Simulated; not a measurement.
# NbIr3 (Pm-3m): all-electron LAPW single point, by script

Wanted for NbIr3 (Pm-3m): an all-electron LAPW single point.

All numbers are computed with an electronic-structure code through its Python package. Level of theory: DFT PBE, all-electron LAPW.

### 1 Starting point

Symmetry: Pm-3m, No. 221, cubic system. Conventional cell: a = 3.893 Å, b = 3.893 Å, c = 3.893 Å, α = 90.00°, β = 90.00°, γ = 90.00°. Nb (site symmetry m-3m) is surrounded by 12 Ir at 2.75 Å. Ir (site symmetry 4/mmm) has 4 Nb at 2.75 Å and 8 Ir at 2.75 Å as nearest neighbours.

The script holds or builds the structure itself.

### 2 Script

lapw.py reads:

```python
"""All-electron LAPW single point of NbIr3."""

from collections import Counter
import json
import warnings

import dft as az


def main() -> None:
    warnings.simplefilter("ignore", az.DeckWarning)

    nbir3 = (
        az.Lattice.cubic(3.893)
        .space_group(221)
        .atom("Nb", (0.0, 0.0, 0.0))
        .atom("Ir", (0.0, 0.5, 0.5))
    )

    setup = (
        nbir3.calculation()
        .functional("PBE")
        .kpoints(4)
        .occupations("fermi_dirac", width=0.15)
        .mixing("broyden", ndim=6, beta=0.4)
        .scf(self_checks="low")
        .pseudopotentials("all_electron", lapw=True, relativity="scalar")
    )
    outcome = setup.run(events_out="events.ndjson")
    r = outcome.report
    with open("events.ndjson") as stream:
        kinds = Counter(json.loads(line)["event"] for line in stream)
    print("events:", {kind: kinds[kind] for kind in ("scf_iter", "scf_done", "notice", "finished")})

    print("%-22s %14.5f eV" % ("F = E - TS", r["free_energy_ev"]))
    print("%-22s %14.5f eV" % ("E", r["internal_energy_ev"]))
    print("%-22s %14.5f eV" % ("Harris-Foulkes", r["harris_foulkes_ev"]))
    print("%-22s %14.5f eV" % ("Fermi level", r["fermi_energy_ev"]))

    print(setup.to_python())

    errors = r["lapw_basis_errors"]
    print(f"estimated basis error {1000 * errors['total_ev_per_atom']:.3f} meV/atom, target {1000 * errors['basis_error_target_ev_per_atom']:.3f}")
    for sphere in errors["spheres"]:
        print(f"  {sphere['species']:2s} muffin-tin radius {sphere['muffin_tin_radius_ang']:.3f} A, core shells {sphere['core_shells']}")


if __name__ == "__main__":
    main()
```

### 3 What the engine is handed

The engine receives this input:

```yaml
crystal:
  lattice:
    bravais: cubic
    a: 3.893
  space_group: 221
  atoms:
    - { symbol: Nb, position: [0.0, 0.0, 0.0] }
    - { symbol: Ir, position: [0.0, 0.5, 0.5] }
kpoints:
  mp_grid:
    grid: [4, 4, 4]
hamiltonian:
  xc: pbe
  pseudopotentials:
    kind: all_electron
    relativity: scalar
    lapw: {}
scf:
  self_checks: low
  mixing:
    algorithm: broyden
    beta: 0.4
    ndim: 6
  occupations:
    method: fermi_dirac
    width: 0.15
```

### 4 The run

On the command line:

```bash
$ python lapw.py
```

Output:

```text
events: {'scf_iter': 13, 'scf_done': 1, 'notice': 3, 'finished': 1}
F = E - TS             -1559026.15854 eV
E                      -1559026.00524 eV
Harris-Foulkes         -1559026.15854 eV
Fermi level                  29.16497 eV
(
    az.Lattice.cubic(3.893)
    .space_group(221)
    .atom("Nb", (0.0, 0.0, 0.0))
    .atom("Ir", (0.0, 0.5, 0.5))
    .calculation()
    .kpoints(4, 4, 4)
    .functional("pbe")
    .pseudopotentials(kind="all_electron", relativity="scalar", lapw=True)
    .scf(self_checks="low")
    .mixing(algorithm="broyden", beta=0.4, ndim=6)
    .occupations(method="fermi_dirac", width=0.15)
)

estimated basis error 0.048 meV/atom, target 0.250
  Nb muffin-tin radius 1.376 A, core shells 4
  Ir muffin-tin radius 1.376 A, core shells 8
```

Wall time 26 s (1 thread of AMD EPYC 7R13 (Zen 3), shared host); peak memory 0.56 GiB.

Lines on the test bed's own set-up are left out of the output.

### 5 What the engine kept of the run

The report of the run holds:

```tsv
item	value
SCF cycles in all	13
k-points solved	10
plane waves	739
bands	93
valence electrons	152
free energy (eV)	-1559026.15854
Fermi level (eV)	29.165
lowest empty less highest filled level on the mesh, by band count (eV)	-2.695
```

### 6 Results

| quantity | value |
| --- | --- |
| free energy | -1559026.1585 eV (-389756.5396 eV/atom) |
| gap on the mesh | none |

What this shows: The mesh shows no gap. Spin is left out of this run. For a metal this k-point mesh is coarse: on a finer one energies can move by several to tens of meV an atom and pressures by half a GPa or more, differences at one mesh by less. Only differences from the Fermi energy are physical; the zero of the scale is a convention. A Fermi-Dirac width this large means warm electrons, whose thermal share enters the free energy. Spin-orbit coupling, which matters for elements this heavy, is left out.
